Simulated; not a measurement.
# Strain and the gap of MgCdTe2 (P-4m2)

MgCdTe2 (P-4m2) from a database structure, relaxed with r2SCAN in a PAW code. Space group P-4m2 (No. 115), tetragonal; a = 4.613 Å, c = 6.486 Å in the conventional setting, 34.50 Å³ an atom. Around Mg lie 4 Te at 2.80 Å; around Cd lie 4 Te at 2.84 Å; around Te lie 2 Mg at 2.80 Å and 2 Cd at 2.84 Å.

The axes x, y and z are those of this cell:
```yaml
crystal:
  lattice:
    - [4.61297, 0.00000, 0.00000]
    - [0.00000, 4.61297, 0.00000]
    - [0.00000, 0.00000, 6.48564]
  atoms:
    - { symbol: Mg, position: [0.50000, 0.50000, 0.50000] }
    - { symbol: Cd, position: [0.00000, 0.00000, 0.00000] }
    - { symbol: Te, position: [0.00000, 0.50000, 0.25570] }
    - { symbol: Te, position: [0.50000, 0.00000, 0.74430] }
```

Unstrained: With PBE the gap is 1.460 eV and direct, at Γ. The r2SCAN gap is direct at Γ: 2.002 eV. With HSE06 the gap is 2.312 eV and direct, at Γ. Meshes: PBE 6×6×4, r2SCAN 6×6×4, HSE06 4×4×4. Strains are changes of length per length. After each strain the atoms were relaxed again with r2SCAN within the symmetry that the strain leaves, so tilts or polar shifts that break it weren't tested; points keep the names that they have in the unstrained zone. No spin polarisation and no zero-point or thermal motion.

Changes of the least gap in eV (an overlap counts as a negative gap):
```tsv
strain	volume change (%)	space group	PBE	r2SCAN	HSE06	energy rise, r2SCAN (meV/atom)
biaxial -3.34 % in x and y, z held	-6.6	P-4m2	+0.204	+0.220	+0.230	21.6
uniaxial +0.66 % along z	+0.7	P-4m2	-0.027	-0.028	–	0.2
```

Biaxial -3.34 % in x and y, z held. HSE06: the gap goes from 2.312 to 2.542 eV (+0.230 eV); with r2SCAN the top three valence levels at Γ, grouped 2+1 from the top over 41 meV, become 2+1 over 173 meV. Stress change with r2SCAN, compression positive: xx +3.23, yy +3.23, zz +2.67 GPa.

Uniaxial +0.66 % along z, other directions held. r2SCAN: the gap goes from 2.002 to 1.974 eV (-0.028 eV); with r2SCAN the top three valence levels at Γ, grouped 2+1 from the top over 41 meV, become 2+1 over 58 meV. Stress change with r2SCAN, compression positive: xx -0.21, yy -0.21, zz -0.32 GPa.

Spin-orbit coupling is left out, which matters wherever the heavy atoms make up the band edges.

The meshes of the hybrids are coarse, so their gaps aren't converged to the digits shown.

The splittings at Γ are without spin-orbit coupling, which regroups them where it is of like size or larger.

Wall times with 4 atoms in the input: PBE single point (3 runs), 5.4 to 8.4 s each; r2SCAN single point (3 runs), 12 to 17 s each; HSE06 single point (2 runs), 1.7 to 2.1 min each. They ran on 4 threads of Arm Neoverse N1 or Arm Neoverse V1. Launch command of the longest: `dft run input.yaml --threads 4 --pin off --max-ram 3686MiB --backend cpu --events-out ev --progress --plain --runs-dir out`. Each time covers all that its run computed. The hosts were shared, and the program was a development build.
